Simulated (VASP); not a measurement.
Set up this calculation in VASP 6.6.1, as the native input.

- Task: band structure
- Functional: LDA
- Potentials or basis: VASP PAW LDA potentials, release 64 (Te, Mg)
- Cutoff: 520 eV
- k mesh: 5 × 5 × 3
- Occupations: fermi-dirac, width 0.05 eV
- Spin: spin-orbit coupling, no magnetisation
- Further INCAR settings: ALGO = Normal; EDIFF = 1e-06

Crystal: MgTe.

```
CELL_PARAMETERS angstrom
4.52000 0.00000 0.00000
-2.26000 3.91443 0.00000
0.00000 0.00000 7.33000
ATOMIC_POSITIONS crystal
Te 0.66667 0.33333 0.88500
Te 0.33333 0.66667 0.38500
Mg 0.66667 0.33333 0.50000
Mg 0.33333 0.66667 0.00000
```

The input as run:

POSCAR

```
MgTe
1.0
    4.5200000000      0.0000000000      0.0000000000
   -2.2600000000      3.9144348251      0.0000000000
    0.0000000000      0.0000000000      7.3300000000
Te Mg
2 2
Direct
    0.6666666667      0.3333333333      0.8850000000
    0.3333333333      0.6666666667      0.3850000000
    0.6666666667      0.3333333333      0.5000000000
    0.3333333333      0.6666666667      0.0000000000
```

INCAR.step1

```
PREC = Accurate
ENCUT = 520
EDIFF = 1E-6
ISMEAR = -1
SIGMA = 0.05
LREAL = False
LASPH = True
NELM = 100
ALGO = Normal
ISIF = 2
LWAVE = False
LCHARG = True
MAGMOM = 0 0 0 0 0 0 0 0 0 0 0 0
LORBIT = 11
LSORBIT = True
GGA_COMPAT = False
GGA = CA
```

KPOINTS.step1

```
Automatic mesh
0
Gamma
  5 5 3
```

INCAR.step2

```
PREC = Accurate
ENCUT = 520
EDIFF = 1E-6
ISMEAR = 0
SIGMA = 0.05
LREAL = False
LASPH = True
NELM = 100
ALGO = Normal
ISIF = 2
LWAVE = False
LCHARG = False
MAGMOM = 0 0 0 0 0 0 0 0 0 0 0 0
LORBIT = 11
LSORBIT = True
GGA_COMPAT = False
GGA = CA
ICHARG = 11
```

KPOINTS.step2

```
path GMKGALHA,LM,KH
10
line-mode
reciprocal
 0.0000000000  0.0000000000  0.0000000000  G
 0.5000000000  0.0000000000  0.0000000000  M

 0.5000000000  0.0000000000  0.0000000000  M
 0.3333333333  0.3333333333  0.0000000000  K

 0.3333333333  0.3333333333  0.0000000000  K
 0.0000000000  0.0000000000  0.0000000000  G

 0.0000000000  0.0000000000  0.0000000000  G
 0.0000000000  0.0000000000  0.5000000000  A

 0.0000000000  0.0000000000  0.5000000000  A
 0.5000000000  0.0000000000  0.5000000000  L

 0.5000000000  0.0000000000  0.5000000000  L
 0.3333333333  0.3333333333  0.5000000000  H

 0.3333333333  0.3333333333  0.5000000000  H
 0.0000000000  0.0000000000  0.5000000000  A

 0.5000000000  0.0000000000  0.5000000000  L
 0.5000000000  0.0000000000  0.0000000000  M

 0.3333333333  0.3333333333  0.0000000000  K
 0.3333333333  0.3333333333  0.5000000000  H
```

Potentials or basis: VASP PAW LDA potentials, release 64 (Te, Mg).

The run is started by

```sh
$ cat potpaw_LDA.64/Te/POTCAR potpaw_LDA.64/Mg/POTCAR > POTCAR
$ cp INCAR.step1 INCAR
$ cp KPOINTS.step1 KPOINTS
$ mpirun -np 1 vasp_ncl > vasp.out
$ cp INCAR.step2 INCAR
$ cp KPOINTS.step2 KPOINTS
$ mpirun -np 1 vasp_ncl > vasp.out
```

Wall time 7.6 min on 1 thread of Intel(R) Xeon(R) Platinum 8259CL CPU @ 2.50GHz (Skylake/Cascade Lake) (shared host), peak memory 0.64 GiB.
